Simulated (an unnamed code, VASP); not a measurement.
# Sn24SeO47 (Se_O): VASP beside the unnamed code, part 2 of 2

Aim: how closely do two programs agree when they are given the same cell, functional and k mesh? The structure shown is the start of the unnamed-code relaxation below; VASP solves that cell, so the two are compared at the walk's first step.

VASP 6.6.1 and the unnamed code.

So far: The structure; the unnamed code: relaxation, r2SCAN.

## Step 3: VASP: single point, r2SCAN, start cell

Level of this step: r2SCAN, spin-polarised from a ferromagnetic start; plane waves and PAW (Sn_d, O, Se) (VASP).

The same cell, functional and mesh now go to VASP, with its own data sets.

Lines of VASP's logs that name or quote its potential files are left out.

Input file INCAR:

```
SYSTEM = Sn24SeO47
PREC = Accurate
ENCUT = 580
EDIFF = 1E-06
NELM = 200
ISMEAR = 0
SIGMA = 0.01
LREAL = Auto
ALGO = Normal
METAGGA = R2SCAN
LASPH = .TRUE.
NELECT = 623
NBANDS = 368
ISPIN = 2
MAGMOM = 0 -0 -0 0 0 0 -0 0 0 0 -0 -0 0 0 0 -0 0 -0 0 -0 -0 -0 0 -0 0 0 0 0 0 -0 0 0.02 0 0 0 0.02 0 -0 0 0 0 0.03 0.01 0 0 0.04 0.01 0 0 0 0 0.01 0 0 0 0 0 0 0 0 0.01 0 0 0.1 -0 0.05 -0 0 0.01 0.04 -0 0.38
LORBIT = 11
LWAVE = .FALSE.
LCHARG = .FALSE.
ISIF = 2
ISYM = 0
NUPDOWN = 1
GGA_COMPAT = .FALSE.
LMIXTAU = .TRUE.
NCORE = 2
```

Input file POSCAR:

```
Sn24SeO47
1.0
    9.5155030731      0.0000000000      0.0000000000
    0.0000000000      9.5155030731      0.0000000000
    0.0000000000      0.0000000000      9.6020443945
Sn O Se
24 47 1
Direct
    0.2546751319      0.2477106026      0.1659572623
    0.0006060636      0.0036713771      0.0036766129
    0.2475197561      0.2535139741      0.4970087415
    0.0032656182      0.9988139355      0.3294268252
    0.2503934875      0.2457442325      0.8363626193
    0.0027971196      0.0006678575      0.6623085396
    0.2500286093      0.7468939840      0.1624666515
    0.0046694326      0.4975918733      0.9999112689
    0.2497169074      0.7451243456      0.5019212370
    0.0032973559      0.5033957704      0.3310720998
    0.2456179124      0.7476115498      0.8317040280
    0.9983396569      0.5049372548      0.6659821323
    0.7480381169      0.2547609918      0.1677033488
    0.4964764305      0.0034037086      0.0018829323
    0.7505358303      0.2541020671      0.5032106499
    0.4967267588      0.0019285370      0.3369306438
    0.7447889981      0.2495990997      0.8338713790
    0.5041861647      0.9971628405      0.6652522877
    0.7507548413      0.7452853460      0.1644925742
    0.5034763757      0.4964025510      0.9984072142
    0.7461352222      0.7530872456      0.4982431661
    0.5015230370      0.5022731813      0.3377789007
    0.7510790491      0.7470679107      0.8375200811
    0.4973080208      0.5015014932      0.6708839009
    0.0963729393      0.4049723877      0.1618958355
    0.4021857773      0.1013645829      0.1695031738
    0.1548324864      0.1486458455      0.9976893462
    0.3443749610      0.3429046236      0.0018702267
    0.0947519005      0.4059238876      0.4963306567
    0.3986247465      0.0940761611      0.5000118519
    0.1537994354      0.1567366421      0.3368715939
    0.3450360927      0.3512047628      0.3308656854
    0.0948667656      0.3983807236      0.8319808441
    0.4049200521      0.1006392403      0.8365865299
    0.1482007824      0.1546377515      0.6680941825
    0.3431660917      0.3495643871      0.6691462501
    0.0952509807      0.8981670159      0.1678259268
    0.3987103962      0.5991170363      0.1644301916
    0.1508660119      0.6555750077      0.0040131037
    0.3455547200      0.8458942148      0.0048701087
    0.0990834633      0.8984474004      0.4983059652
    0.1488824069      0.6543553139      0.3363022360
    0.3514466838      0.8474754238      0.3305495028
    0.0991701640      0.9066515910      0.8302821433
    0.3987360385      0.5962272259      0.8363112760
    0.1535452187      0.6522068200      0.6717870419
    0.3521739181      0.8459699858      0.6667922722
    0.5943392542      0.4074686299      0.1670531747
    0.9040262962      0.1008859955      0.1700446210
    0.6558400488      0.1497347002      0.0029571827
    0.8453555149      0.3434521512      0.0034357267
    0.5950392698      0.3981082210      0.5000522600
    0.9071324904      0.0952689514      0.4973409624
    0.6578429907      0.1549395748      0.3333973338
    0.8434724826      0.3474356505      0.3295210759
    0.5947226286      0.4071219325      0.8355638310
    0.9031314408      0.0918539980      0.8324423083
    0.6563651918      0.1534877335      0.6627242844
    0.8516951692      0.3479985214      0.6644744325
    0.5969483648      0.9078776953      0.1648041745
    0.8979071242      0.5984073523      0.1664179975
    0.6512318847      0.6566554550      0.0032885705
    0.8485188789      0.8514055366      0.9975260477
    0.6003616368      0.8990178380      0.5009249908
    0.8999205753      0.5929340737      0.4987710745
    0.6488846625      0.6553045017      0.3356501874
    0.8468634751      0.8417782999      0.3332017504
    0.5995660929      0.8983891797      0.8329183527
    0.9046335158      0.5920441575      0.8332747352
    0.6514689715      0.6577067919      0.6683628753
    0.8464805211      0.8504627593      0.6705703218
    0.4040029172      0.6019069046      0.5016429629
```

Input file KPOINTS:

```
Points of the shifted mesh
1
Reciprocal
 0.2500000000  0.2500000000  0.2500000000 1
```

Potentials, in the order of the species: Sn_d, O and Se (PBE family, release 64).

Command:

```
> mpirun -np 8 vasp_std
```

Numbers of over 12 decimals in the logs are rounded to 6 here.

Output:

```text
[banner, memory and clock lines left out]
running    8 mpi-ranks, on    1 nodes
[...]
|                                                                             |
|               ----> ADVICE to this user running VASP <----                  |
|                                                                             |
|     You enforced a specific xc type in the INCAR file but a different       |
|     [... a line on the potential file left out ...]
|     I HOPE YOU KNOW WHAT YOU ARE DOING!                                     |
|                                                                             |

 LDA part: xc-table for (None), standard interpolation
 POSCAR, INCAR and KPOINTS ok, starting setup
[...]
entering main loop
       N       E                     dE             d eps       ncg     rms          rms(c)
DAV:   1     0.142655792369E+05    0.14266E+05   -0.25066E+05  1472   0.293E+03
DAV:   2     0.262196605701E+04   -0.11644E+05   -0.11139E+05  1472   0.929E+02
DAV:   3    -0.743973143841E+03   -0.33659E+04   -0.31716E+04  1528   0.373E+02
DAV:   4    -0.121282578633E+04   -0.46885E+03   -0.45646E+03  1704   0.145E+02
DAV:   5    -0.123792241776E+04   -0.25097E+02   -0.24727E+02  1736   0.329E+01BRMIX: very serious problems
 the old and the new charge density differ
 old charge density:   624.00000 new  623.00000
    0.549E+01
DAV:   6    -0.109708233007E+04    0.14084E+03   -0.18763E+02  2144   0.694E+01    0.253E+01
DAV:   7    -0.102050666404E+04    0.76576E+02   -0.44361E+01  2064   0.218E+01    0.124E+01
DAV:   8    -0.107461160505E+04   -0.54105E+02   -0.15029E+01  2000   0.158E+01    0.669E+00
DAV:   9    -0.101136318842E+04    0.63248E+02   -0.81233E+00  1832   0.874E+00    0.277E+00
[...]
DAV:  23    -0.101619505204E+04   -0.45045E-05   -0.96861E-06  1280   0.975E-03    0.963E-03
DAV:  24    -0.101619505394E+04   -0.19050E-05   -0.12987E-06   896   0.319E-03    0.800E-03
DAV:  25    -0.101619505470E+04   -0.75321E-06   -0.87554E-07   880   0.286E-03
   1 F= -.10161951E+04 E0= -.10161951E+04  d E =-.172552E-18  mag=     1.0000
```

OUTCAR, selected parts (step 3):

```text
  FREE ENERGIE OF THE ION-ELECTRON SYSTEM (eV)
  ---------------------------------------------------
  free  energy   TOTEN  =     -1016.1950546982 eV

  energy  without entropy=    -1016.1950546982  energy(sigma->0) =    -1016.19505470

 magnetization (x)
# of ion       s       p       d       tot
------------------------------------------
    1       -0.000  -0.001  -0.000  -0.001
    2       -0.001  -0.002  -0.001  -0.004
    3       -0.001  -0.001  -0.001  -0.003
    4       -0.001  -0.001  -0.000  -0.003
    5       -0.001  -0.001  -0.000  -0.002
    6       -0.001  -0.003  -0.001  -0.005
    7       -0.001  -0.002  -0.001  -0.003
    8       -0.001  -0.001  -0.000  -0.002
    9       -0.001  -0.003  -0.000  -0.004
   10       -0.001  -0.001  -0.000  -0.002
   11       -0.001  -0.002  -0.001  -0.003
   12       -0.001  -0.001  -0.000  -0.002
   13       -0.001  -0.001  -0.001  -0.002
[...]
--------------------------------------------------
tot         -0.003   0.862  -0.012   0.847
```

The run ends at a pressure of 6.11 GPa, with forces up to 16 eV/Å.

## Step 4: Side by side

Known differences besides the potentials themselves: VASP starts from the moments at which the unnamed code ended; VASP keeps PBE cores, the unnamed code makes them for the functional; fixed occupations in the unnamed code, narrow Gaussian smearing in VASP; the cutoff is 500 eV in the unnamed code and 580 eV in VASP (PREC = Accurate, projectors in real space). Total energies have different zeros and are not compared.

Forces on 10 of the 72 atoms, those with the largest forces and the largest differences (eV/Å; atoms numbered as in POSCAR):

| atom | unnamed code x, y, z | VASP x, y, z |
| --- | --- | --- |
| Sn7 | 0.032, 0.622, 1.516 | -0.004, 0.644, 1.599 |
| Sn9 | -11.432, 11.763, -0.578 | -11.414, 11.774, -0.579 |
| Sn11 | 0.676, 1.192, 1.435 | 0.711, 1.220, 1.485 |
| Sn19 | -0.463, 1.782, 0.774 | -0.504, 1.842, 0.799 |
| Sn20 | -1.571, 1.127, 1.384 | -1.604, 1.145, 1.413 |
| Sn21 | 1.851, -0.716, 0.902 | 1.903, -0.753, 0.929 |
| Sn22 | 5.123, -5.982, -10.991 | 5.075, -5.984, -11.000 |
| Sn24 | 5.048, -5.139, 8.477 | 5.060, -5.128, 8.421 |
| O25 | 0.545, -0.545, 0.800 | 0.601, -0.602, 0.839 |
| O56 | 0.681, -0.730, -0.746 | 0.751, -0.796, -0.746 |

The forces differ by 29 meV/Å r.m.s., which is 1.7 % of the r.m.s. force of 1.759 eV/Å (both taken over all components). Moments aren't recorded for both runs of this pair, so they may hold unlike magnetic states. The cell carries a charge of +1 e against a uniform background, so its pressure also hangs on how the neutralising background is counted, and in a defect's cell a gap may be the spacing between its levels.

## Step 5: Results

```
r.m.s. force difference (single point, r2SCAN, start cell) : 1.7 % of the r.m.s. force
```

The r.m.s. force difference is 1.7 % of the r.m.s. force (single point, r2SCAN, start cell), within the 3 % picked in this series as the mark of a large difference. The data sets hold unlike numbers of valence electrons (633 in the unnamed code and 623 in VASP), so part of the differences may come from the potentials. How closely two codes agree says nothing of how well the functional describes the real material.

[Lines on the potential files, build, host, timing and source positions are cut from VASP's logs without a mark.]

[Logs are printed without paths, hosts, clocks, repeated set-up lines and the standing remarks that a program may print on its own settings, such as how far it seeks lower states.]

[Hosts, paths, dates, database ids (printed as entryN), source tags and the programs' standing remarks are cut or masked in the printed files.]

[VASP runs that did not converge can be left out without a line of their own.]
